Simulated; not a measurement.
## MgPd (Pm-3m), a vibration from a frozen displacement

All numbers below come from DFT PBEsol, scalar-relativistic, plane waves, PAW. The runs took a 420 eV cutoff, a Γ-centred 16×16×16 mesh and Gaussian smearing (0.15 eV). No spin polarisation. Energies are free energies at this smearing, counted from the undisturbed cell; pressure is positive in compression.

The starting cell (as given, not relaxed at this level; it stands at -1.7 GPa, and it needn't be the usual structure):

```xyz
2
Lattice="3.1600 0.0000 0.0000 0.0000 3.1600 0.0000 0.0000 0.0000 3.1600" Properties=species:S:1:pos:R:3 pbc="T T T"
Mg    0.0000    0.0000    0.0000
Pd    1.5800    1.5800    1.5800
```

Every Pd atom is moved by x along the Cartesian unit vector (-0.577, -0.577, -0.577); the cell and all other atoms stay fixed. The cell's volume is 31.55 Å³; the moved atoms weigh 106.420 u together and the others 24.305 u. Some rows repeat others by symmetry and weren't run.

```csv
x (Å),ΔE (meV/cell),total force on the moved atoms along the move (eV/Å),pressure (GPa)
-0.5000,658.75,3.2220,7.8154
-0.4375,478.63,2.5633,5.4000
-0.3750,335.96,2.0187,3.4033
-0.3125,224.43,1.5632,1.7812
-0.2500,139.13,1.1762,0.4985
-0.1875,76.34,0.8404,-0.4720
-0.1250,33.33,0.5409,-1.1510
-0.0625,8.24,0.2648,-1.5528
0.0000,0.00,0.0000,-1.6858
0.0625,8.24,-0.2648,-1.5528
0.1250,33.33,-0.5409,-1.1510
0.1875,76.34,-0.8404,-0.4720
0.2500,139.13,-1.1762,0.4985
0.3125,224.43,-1.5632,1.7812
0.3750,335.96,-2.0187,3.4033
0.4375,478.63,-2.5633,5.4000
0.5000,658.75,-3.2220,7.8154
```

**Question.** What frequency belongs to this motion?

**Answer.** The force constant is k = −dF/dx = 4.237 eV/Å², from the parabola through x = -0.0625, 0 and 0.0625. In every cell the moved atoms swing against the rest, so the mass is μ = m₁m₂/(m₁ + m₂) = 19.786 u, and ν̃ = 521.5 cm⁻¹ × √(|k|/μ) = 241 cm⁻¹, at this cell's pressure of -1.7 GPa. To first order in x, and within 1 %, the force on every atom lies along the move and, within each of the two groups, in proportion to the atom's mass, so this is itself a mode at the zone centre of this cell.

**Question.** How far does the harmonic law reach?

**Answer.** At x = -0.500 Å, kx²/2 = 529.66 meV against the computed 658.75 meV (+24.4 %): the well stiffens in this direction at large amplitude.

**Question.** The pressure changes with x². What does that say about the frequency under compression?

**Answer.** With E = k(V)x²/2, k ∝ V^(−2γ) and x scaling with the cell as V^(1/3), P − P0 = −∂E/∂V = (2γ − 2/3) ΔE/V. At x = 0.1250 Å, V(P − P0) = 31.55 × 0.53477 / 160.2 eV = 105.32 meV and ΔE = 33.33 meV, so γ = 1/3 + V(P − P0)/(2ΔE) = 1.91. This is the Grüneisen parameter of the motion under uniform scaling of the cell: shrinking the cell evenly by 1 % in volume raises the frequency by about 1.91 %.

In a metal these slopes depend on the k mesh and the smearing.

Time and hardware: 9 of the runs behind this (PBEsol single point; inputs of 2 atoms) took 6.7 to 17 s of wall time each (median 17 s), on one thread of Arm Neoverse V1. Launch command: `dft run input.yaml --threads 1 --pin off --max-ram 2560MiB --backend cpu --events-out ev --progress --plain --runs-dir out`. The hosts were shared, so the times are rough. The program was a development build.
